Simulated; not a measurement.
# SrHgO2: energies, forces and stress near the listed structure, part 2 of 2

A set of self-consistent runs on SrHgO2 under further strains and shifts, swapped elements, distortions that keep the symmetry, to map its energy surface near the listed cell.

DFT PBEsol, scalar-relativistic, plane waves, PAW.

## (5) A change within a subgroup

Against the listed cell: strain xx, yy, zz, yz, xz, xy = +7.8, +3.3, -3.4, -1.5, +2.5, -3.9 %; atoms moved by 0.15 Å root mean square, at most 0.20 Å.

Input file input.yaml:

```yaml
crystal:
  lattice:
    - [2.1929371759, 0.9798376405, 6.1880721251]
    - [-1.9546473866, 1.1284878962, 6.0902546387]
    - [0.2478797924, -2.389087514, 6.1880846425]
  atoms:
    - { symbol: Sr, position: [0.4914638704, 0.5, 0.5085361296] }
    - { symbol: Hg, position: [-0.0506974144, 0.0, 0.0506974144] }
    - { symbol: O, position: [0.1162444674, 0.1277378709, 0.0570109233] }
    - { symbol: O, position: [0.9429890767, 0.8722621291, 0.8837555326] }
basis:
  ecutwfc: 420
kpoints:
  mp_grid: { grid: [9, 9, 9] }
hamiltonian:
  xc: pbesol
scf:
  occupations: { method: gaussian, width: 0.02 }
output:
  forces: true
  stress: true
  eigenvalues: true
  populations: true
```

Launch:

```sh
$ dft run input.yaml --threads 1 --pin off --max-ram 1331MiB --backend cpu --events-out ev --progress --plain --runs-dir out
```

Log:

```text
Warning: 1 symmetry operations that the atoms keep within the bar at which the run's group was sought (crystal.symmetry.tolerance 1.0e-5, or twice it) were not taken beside the 1 unitary ones that the detection took (of a slab, those that keep its plane). If the more symmetric cell is meant, write the vectors of crystal.lattice to more decimals, or, with the positions in fractional coordinates, give it by lengths and angles (which lays the cell in the standard orientation, to which the deck's other Cartesian keys then refer), with the lengths that are meant to be equal typed equal, the angles likewise, and each angle that the symmetry fixes typed at its exact value (of a frozen-density pass: in the run whose state it reads). The detection then takes those 1 too, where the atoms keep them as a group. The lattice (crystal.lattice as typed, or as saved on a frozen-density pass laid at its state's geometry) misses each of them by more than the tolerance, the farthest off changing a squared length by the fraction 1.5e-5. The run does not impose them: its cell is that one, or, where this deck is also told that its lattice was moved onto its group, that cell laid onto the operations that were taken. If the cell is strained on purpose, what lies past the tolerance is rightly left out.
Warning: RAYON_NUM_THREADS=1 ignored (pool sized by the plan → 1); use --threads N
basis.fft_grid_basis auto: the FFT boxes are laid along the combinations [[1, 0, -1], [0, 1, -1], [0, 1, 0]] of the cell's own vectors, 3.890, 4.151 and 6.495 Å long. The dense box has 27×30×45 points. Along the cell's own vectors, as sized, it would have 45×45×45, 2.50 times as many. basis.fft_grid_basis: typed keeps the cell's own vectors: state it where this run's energies or levels are differenced outside the engine with another run's, or held beside a run that keeps those vectors.
Engine: dft, aarch64-unknown-linux-gnu
Pseudopotentials: kind: paw
Pseudopotential: Sr, paw, valence charge 10, recommended cutoff 420 eV (normal), Sr.paw
Pseudopotential: Hg, paw, valence charge 20, recommended cutoff 420 eV (normal), Hg.paw
Pseudopotential: O, paw, valence charge 6, recommended cutoff 420 eV (normal), O.paw
Functional definition: PBEsol
  exchange = pbesol_x
  correlation = pbesol_c
Crystal: 4 atoms, lattice volume = 87.718 Å³
Basis set: ecut = 420 eV, 1709 PW (Γ), FFT grids on a1−a3, a2−a3, a2, exchange–correlation on 54×60×90 points (8 copies of the dense FFT grid, shifted against one another)
Bands: 26, of which v1, the nominal top of the filled ones, is band 21 counted from 1 (20 counted from 0)
Symmetry: 1 space group operations
Space group: P1 (ITA 1), of the structure as read, at distance tolerance 4.4e-5 Å
k-points: 365 of 729 (time reversal used)
Non-local potential: Sr, projectors of the file, l = 0: 3, l = 1: 2, l = 2: 2
Non-local potential: Hg, projectors of the file, l = 0: 3, l = 1: 2, l = 2: 2, l = 3: 1
Non-local potential: O, projectors of the file, l = 0: 2, l = 1: 2, l = 2: 1
PAW form: soft (Blöchl's): semilocal exchange-correlation on the pseudo side does not see the compensation charge
PAW frozen core: Sr, regenerated for the run's functional, and the local potential with it (the file was generated under x = pbe(κ = 0.804, μ = 0.2195149727645171), c = pbe(β = 0.06672455060314922))
PAW frozen core: Hg, regenerated for the run's functional, and the local potential with it (the file was generated under x = pbe(κ = 0.804, μ = 0.2195149727645171), c = pbe(β = 0.06672455060314922))
PAW frozen core: O, regenerated for the run's functional, and the local potential with it (the file was generated under x = pbe(κ = 0.804, μ = 0.2195149727645171), c = pbe(β = 0.06672455060314922))
PAW one-centre angular grid: Sr, 110 points (default); XC on 64 Gauss nodes
PAW one-centre angular grid: Hg, 590 points (default); XC on 64 Gauss nodes
PAW one-centre angular grid: O, 110 points (default); XC on 64 Gauss nodes
Initial density: superposition of atomic densities (neutral atoms: chi_scale 0, normalization atom), corrected by the library's trained network
Initial wavefunctions: pseudopotential atomic-orbital guess
Functional: x = pbesol(κ = 0.804, μ = 0.12345679012345678), c = pbesol(β = 0.046)
SCF iter   1: F=—  HF=-18283.102424 eV  |F-HF|=—  |Δ(HF+E_count)|=         —  Δρ=1.00e-2  dr2=7.97e-2  ethr=1.77e-3  ⟨swp⟩=8.0  Hψ=52044  notcnv=0
preconditioner: auto → Resta (q_TF=auto, 2.413 Å⁻¹)  ε∞=4.0  [insulator: Δε(μ)=2.583 eV  Ē_g=12.989 eV  σ=0.020 eV  W_gap=1.00  n_scr=24 (ndim 8)  ℏωp=22.4 eV  f_vac=0.147  D(μ)=0.00/eV (n_scr^D=0)  ε∞_Penn≈4.0]
SCF iter   2: F=—  HF=-18283.088598 eV  |F-HF|=—  |Δ(HF+E_count)|=   1.38e-2  Δρ=3.33e-3  dr2=6.48e-3  ethr=1.90e-4  ⟨swp⟩=2.4  Hψ=20185  notcnv=0  defer=365
SCF iter   3: F=—  HF=-18283.087541 eV  |F-HF|=—  |Δ(HF+E_count)|=   1.06e-3  Δρ=1.03e-3  dr2=6.39e-4  ethr=1.54e-5  ⟨swp⟩=2.0  Hψ=15930  notcnv=0  defer=365
SCF iter   4: F=—  HF=-18283.087729 eV  |F-HF|=—  |Δ(HF+E_count)|=   1.88e-4  Δρ=2.43e-4  dr2=4.46e-5  ethr=1.52e-6  ⟨swp⟩=3.0  Hψ=15951  notcnv=0  defer=365
SCF iter   5: F=—  HF=-18283.087748 eV  |F-HF|=—  |Δ(HF+E_count)|=   1.90e-5  Δρ=6.00e-5  dr2=3.88e-6  ethr=1.06e-7  ⟨swp⟩=2.0  Hψ=13769  notcnv=0  defer=365
SCF iter   6: F=—  HF=-18283.087752 eV  |F-HF|=—  |Δ(HF+E_count)|=   4.19e-6  Δρ=2.07e-5  dr2=3.63e-7  ethr=9.23e-9  ⟨swp⟩=2.4  Hψ=13695  notcnv=0  defer=365
SCF iter   7: F=—  HF=-18283.087752 eV  |F-HF|=—  |Δ(HF+E_count)|=   2.39e-7  Δρ=2.69e-5  dr2=6.06e-7  ethr=2.38e-10  ⟨swp⟩=11.3  Hψ=47412  notcnv=0
SCF iter   8: F=-18283.087752 eV  HF=-18283.087752 eV  |F-HF|=2.83e-9  |Δ(HF+E_count)|=   8.64e-8  Δρ=2.46e-6  dr2=5.54e-9  ethr=2.38e-10  ⟨swp⟩=3.9  Hψ=40249  notcnv=0
SCF 1 converged in 8 iterations: F = -18283.087752 eV  dr2 = 5.54e-9
SCF converged after 8 iterations
Free energy (F): -18283.087752 eV
Harris-Foulkes:  -18283.087752 eV  (|F-HF|=2.83e-9)
Internal energy: -18283.087752 eV  (E = F + TS)
E sigma→0 (E₀):  -18283.087752 eV
Fermi energy:    7.252241 eV
--- Per-component energies (eV) ---
  E_band       = -653.062531
  E_kinetic    = 1198.075319
  E_local      = -5103.327446  (includes V_loc(G=0)·N_el)
  E_nonlocal   = 375.578097
  E_hartree    = 2020.781247
  E_xc         = -536.458046
  E_vxc        = -610.232590  (∫ρ·V_xc dr)
  E_paw        = -12748.426849  (= ΣΔE_a)
  E_vpaw       = -554.725824  (= ΣTr[D̂ρ^β])
  E_aug_tail   = 0.005604  (compensation charges beyond the density's cutoff)
  E_ewald      = -3489.849253
  E_core_change = 0.533575  (= ΣΔE_core)
  E_smearing   = -0.000000  (= −TS)
  E_closure    = 0.000000  (closes the sum)
  Σ components = -18283.087752   (vs F -18283.087752, Δ=0.00e0)
--- Forces (eV/Å), atoms counted from 1 ---
  atom   1  Sr     0.23671860     0.41001712     0.00000107
  atom   2  Hg     0.26652723     0.46162774    -0.00011340
  atom   3  O     -0.11314937    -0.51580566     2.62708254
  atom   4  O     -0.39008468    -0.35584462    -2.62700577
  max |Σ_I F_I| component: 3.56e-5 eV/Å
--- Stress (GPa, compression-positive) ---
       -5.124316       1.045102      -1.768542
        1.045102      -3.917245       1.021280
       -1.768542       1.021280      14.552285
  P = ⅓ Tr σ = 1.8369 GPa (18.369 kbar)
--- Band table (eV; the first three rows and the last of 365) ---
  k-point 0: bands = ["-108.0475", "-56.6626", "-56.3503", "-56.3427", "-26.7077", "-11.1593", "-10.7030", "-8.7159", "-8.5788", "-8.1837", "-1.0285", "-0.3594", "-0.3355", "0.2318", "0.3428", "1.6704", "3.7941", "4.7627", "4.8677", "5.1693", "5.4447", "8.5956", "12.0712", "12.8209", "13.0329", "13.1295"]
  k-point 1: bands = ["-108.0475", "-56.6626", "-56.3503", "-56.3428", "-26.7039", "-11.2041", "-10.6662", "-8.7217", "-8.5550", "-8.2416", "-0.9867", "-0.3633", "-0.3500", "0.2584", "0.3378", "1.7990", "3.7732", "4.6325", "4.7539", "5.2434", "5.5282", "8.7749", "11.9371", "12.6851", "13.0144", "13.1701"]
  k-point 2: bands = ["-108.0475", "-56.6626", "-56.3504", "-56.3431", "-26.6942", "-11.3132", "-10.5649", "-8.7408", "-8.4965", "-8.3935", "-0.8787", "-0.4025", "-0.3560", "0.2796", "0.3684", "2.1656", "3.7245", "4.3014", "4.5672", "5.4045", "5.6936", "9.1361", "11.7042", "12.0868", "12.9996", "13.3170"]
  k-point 364: bands = ["-108.0474", "-56.6625", "-56.3505", "-56.3437", "-26.6758", "-11.4782", "-10.3807", "-8.8160", "-8.7009", "-8.3483", "-0.6791", "-0.4831", "-0.3564", "0.2274", "0.5153", "3.1152", "3.4998", "3.9467", "4.2936", "5.7006", "5.8094", "8.9991", "11.0075", "11.6153", "13.0375", "13.2946"]
--- Löwdin populations: 4 sites ---
  site symbol       q [e]
     0     Sr      8.3386
     1     Hg     18.8543
     2      O      7.1680
     3      O      7.1680
  spilling = 0.011219 (of n_electrons = 42.000000)
```

Wall time 2.2 min (1 thread of an Arm CPU, shared host); peak memory 0.89 GiB.

By site:

```csv
atom,Löwdin electrons
Sr1,8.34
Hg2,18.85
O3,7.17
O4,7.17
```

The Löwdin counts miss 0.47 of the 42 electrons, which the atomic orbitals do not span, so they are no charges.

## (6) A distortion that keeps the symmetry

Against the listed cell: strain xx, yy, zz, yz, xz, xy = +2.7, +2.7, +1.2, +0.0, +0.0, +0.0 %; atoms moved by 0.03 Å root mean square, at most 0.04 Å.

Input file input.yaml:

```yaml
crystal:
  lattice:
    - [1.9768021261, 1.1413072396, 6.4544016475]
    - [-1.9768021261, 1.1413072396, 6.4544016475]
    - [0.0, -2.2826144793, 6.4544016475]
  atoms:
    - { symbol: Sr, position: [0.5, 0.5, 0.5] }
    - { symbol: Hg, position: [0.0, 0.0, 0.0] }
    - { symbol: O, position: [0.1058977491, 0.1058977491, 0.1058977491] }
    - { symbol: O, position: [0.8941022509, 0.8941022509, 0.8941022509] }
basis:
  ecutwfc: 420
kpoints:
  mp_grid: { grid: [9, 9, 9] }
hamiltonian:
  xc: pbesol
scf:
  occupations: { method: gaussian, width: 0.02 }
output:
  forces: true
  stress: true
  eigenvalues: true
  populations: true
```

Launch:

```sh
$ dft run input.yaml --threads 1 --pin off --max-ram 1331MiB --backend cpu --events-out ev --progress --plain --runs-dir out
```

Log:

```text
Warning: RAYON_NUM_THREADS=1 ignored (pool sized by the plan → 1); use --threads N
basis.fft_grid_basis auto: the FFT boxes are laid along the combinations [[1, 0, -1], [0, 1, -1], [0, 0, 1]] of the cell's own vectors, 3.954, 3.954 and 6.846 Å long. The dense box has 27×27×48 points. Along the cell's own vectors, as sized, it would have 48×48×48, 3.16 times as many. Of the 12 symmetry operations that the crystal satisfies within crystal.symmetry.tolerance (time reversal apart; of a slab, those that keep its plane) the dense box along the cell's own vectors carries 12, and the one as laid loses 8 of those. basis.fft_grid_basis: typed keeps the cell's own vectors: state it where this run's energies or levels are differenced outside the engine with another run's, or held beside a run that keeps those vectors.
[... 8 set-up lines as earlier in the session ...]
Crystal: 4 atoms, lattice volume = 87.372 Å³
Basis set: ecut = 420 eV, 1731 PW (Γ), FFT grids on a1−a3, a2−a3, a3, exchange–correlation on 54×54×96 points (8 copies of the dense FFT grid, shifted against one another)
Bands: 26, of which v1, the nominal top of the filled ones, is band 21 counted from 1 (20 counted from 0)
[... 1 set-up line as earlier in the session ...]
Space group: R-3m (ITA 166), of the structure as read, at distance tolerance 4.4e-5 Å
k-points: 85 of 729
[... 13 set-up lines as earlier in the session ...]
SCF iter   1: F=—  HF=-18283.597413 eV  |F-HF|=—  |Δ(HF+E_count)|=         —  Δρ=1.19e-2  dr2=1.19e-1  ethr=1.77e-3  ⟨swp⟩=8.5  Hψ=11751  notcnv=0
preconditioner: auto → Resta (q_TF=auto, 2.415 Å⁻¹)  ε∞=4.2  [insulator: Δε(μ)=1.755 eV  Ē_g=12.580 eV  σ=0.020 eV  W_gap=1.00  n_scr=22 (ndim 8)  ℏωp=22.5 eV  f_vac=0.136  D(μ)=0.00/eV (n_scr^D=0)  ε∞_Penn≈4.2]
SCF iter   2: F=—  HF=-18283.576925 eV  |F-HF|=—  |Δ(HF+E_count)|=   2.05e-2  Δρ=4.22e-3  dr2=1.25e-2  ethr=2.82e-4  ⟨swp⟩=2.5  Hψ=4667  notcnv=0  defer=85
SCF iter   3: F=—  HF=-18283.574708 eV  |F-HF|=—  |Δ(HF+E_count)|=   2.22e-3  Δρ=9.56e-4  dr2=8.74e-4  ethr=2.97e-5  ⟨swp⟩=2.0  Hψ=3489  notcnv=0  defer=85
SCF iter   4: F=—  HF=-18283.574838 eV  |F-HF|=—  |Δ(HF+E_count)|=   1.30e-4  Δρ=3.06e-4  dr2=6.92e-5  ethr=2.08e-6  ⟨swp⟩=2.0  Hψ=2828  notcnv=0  defer=85
SCF iter   5: F=—  HF=-18283.574892 eV  |F-HF|=—  |Δ(HF+E_count)|=   5.37e-5  Δρ=8.00e-5  dr2=7.66e-6  ethr=1.65e-7  ⟨swp⟩=2.1  Hψ=2985  notcnv=0  defer=85
SCF iter   6: F=—  HF=-18283.574901 eV  |F-HF|=—  |Δ(HF+E_count)|=   9.08e-6  Δρ=1.50e-5  dr2=2.13e-7  ethr=1.82e-8  ⟨swp⟩=2.0  Hψ=3487  notcnv=0  defer=85
SCF iter   7: F=-18283.574901 eV  HF=-18283.574901 eV  |F-HF|=8.84e-9  |Δ(HF+E_count)|=   5.05e-7  Δρ=3.36e-6  dr2=1.24e-8  ethr=2.38e-10  ⟨swp⟩=10.1  Hψ=10416  notcnv=0
SCF 1 converged in 7 iterations: F = -18283.574901 eV  dr2 = 1.24e-8
SCF converged after 7 iterations
Free energy (F): -18283.574901 eV
Harris-Foulkes:  -18283.574901 eV  (|F-HF|=8.84e-9)
Internal energy: -18283.574901 eV  (E = F + TS)
E sigma→0 (E₀):  -18283.574901 eV
Fermi energy:    6.667503 eV
--- Per-component energies (eV) ---
  E_band       = -648.778529
  E_kinetic    = 1191.766696
  E_local      = -4893.567284  (includes V_loc(G=0)·N_el)
  E_nonlocal   = 376.031727
  E_hartree    = 1919.431412
  E_xc         = -534.663197
  E_vxc        = -607.844391  (∫ρ·V_xc dr)
  E_paw        = -12747.789080  (= ΣΔE_a)
  E_vpaw       = -554.031634  (= ΣTr[D̂ρ^β])
  E_aug_tail   = 0.005771  (compensation charges beyond the density's cutoff)
  E_ewald      = -3595.324521
  E_core_change = 0.533575  (= ΣΔE_core)
  E_smearing   = -0.000000  (= −TS)
  E_closure    = 0.000000  (closes the sum)
  Σ components = -18283.574901   (vs F -18283.574901, Δ=0.00e0)
--- Forces (eV/Å), atoms counted from 1 ---
  atom   1  Sr     0.00000000    -0.00000000    -0.00000000
  atom   2  Hg    -0.00000000     0.00000000    -0.00000000
  atom   3  O     -0.00000000     0.00000000    -1.21273750
  atom   4  O      0.00000000    -0.00000000     1.21273750
  max |Σ_I F_I| component: 2.22e-16 eV/Å
--- Stress (GPa, compression-positive) ---
       -3.302819       0.000000       0.000000
        0.000000      -3.302819       0.000000
        0.000000       0.000000     -12.576542
  P = ⅓ Tr σ = -6.3941 GPa (-63.941 kbar)
--- Band table (eV; the first three rows and the last of 85) ---
  k-point 0: bands = ["-108.1880", "-56.6623", "-56.5238", "-56.5238", "-26.3470", "-10.4289", "-10.3637", "-8.2453", "-8.2453", "-7.8606", "-0.7495", "-0.0669", "-0.0669", "0.1093", "0.1093", "1.3401", "4.0229", "4.8034", "4.8034", "5.1494", "5.1494", "7.6000", "11.8089", "12.9644", "13.3981", "13.3981"]
  k-point 1: bands = ["-108.1880", "-56.6623", "-56.5239", "-56.5238", "-26.3425", "-10.5024", "-10.3174", "-8.2584", "-8.1996", "-7.9161", "-0.7117", "-0.0858", "-0.0679", "0.1004", "0.1388", "1.4819", "3.9318", "4.7793", "4.9390", "4.9469", "5.1824", "7.7946", "11.8158", "12.8860", "13.2872", "13.5048"]
  k-point 2: bands = ["-108.1880", "-56.6622", "-56.5243", "-56.5239", "-26.3310", "-10.6605", "-10.2064", "-8.2914", "-8.1666", "-7.9948", "-0.6138", "-0.1316", "-0.0706", "0.0744", "0.2152", "1.8889", "3.7659", "4.5441", "4.6981", "5.1797", "5.2887", "8.1856", "11.8036", "11.8969", "13.1244", "13.7096"]
  k-point 84: bands = ["-108.1880", "-56.6622", "-56.5239", "-56.5238", "-26.3424", "-10.6647", "-10.1070", "-8.2588", "-8.1690", "-8.0277", "-0.4915", "-0.0657", "-0.0421", "0.1012", "0.1396", "1.6480", "3.1860", "4.2954", "4.3502", "5.5979", "5.7155", "8.7593", "10.3613", "12.9538", "13.3492", "13.4193"]
--- Löwdin populations: 4 sites ---
  site symbol       q [e]
     0     Sr      8.3441
     1     Hg     18.9646
     2      O      7.1252
     3      O      7.1252
  spilling = 0.010500 (of n_electrons = 42.000000)
```

Wall time 13 s (1 thread of an Arm CPU, shared host); peak memory 0.42 GiB.

By site:

```csv
atom,Löwdin electrons
Sr1,8.34
Hg2,18.96
O3,7.13
O4,7.13
```

The Löwdin counts miss 0.44 of the 42 electrons, which the atomic orbitals do not span, so they are no charges.

## (7) Summary of results

What follows sums up all 2 parts.

```
step                                  case  energy (meV/atom)  pressure (GPa)  largest force (eV/Å)  gap on the mesh (eV)
   2       a change within the space group               +0.0            11.7                  5.34                  2.87
   4          one element swapped: Sr → Ba                n/a             0.5                  1.67                  1.94
   5            a change within a subgroup              -38.6             1.8                  2.68                  2.69
   6  a distortion that keeps the symmetry             -160.4            -6.4                  1.21                  1.87
```

Energies are counted from step 2, with the smearing taken to zero. Other atoms or functionals have another zero of energy (n/a). 

In words: Among the distorted cells of the listed formula and level the largest force, 5.34 eV/Å, comes in step 2, shared by 2 atoms. Among the distorted cells of the listed formula and level the gap runs from 1.87 eV to 2.87 eV. These runs have no spin-orbit coupling; with Hg it would split and shift bands.

The gaps are Kohn-Sham values of a semilocal functional, not quasiparticle or optical gaps. Such gaps usually fall short of the measured ones; spin-orbit coupling, left out here, narrows gaps with Hg, so the two errors partly cancel.
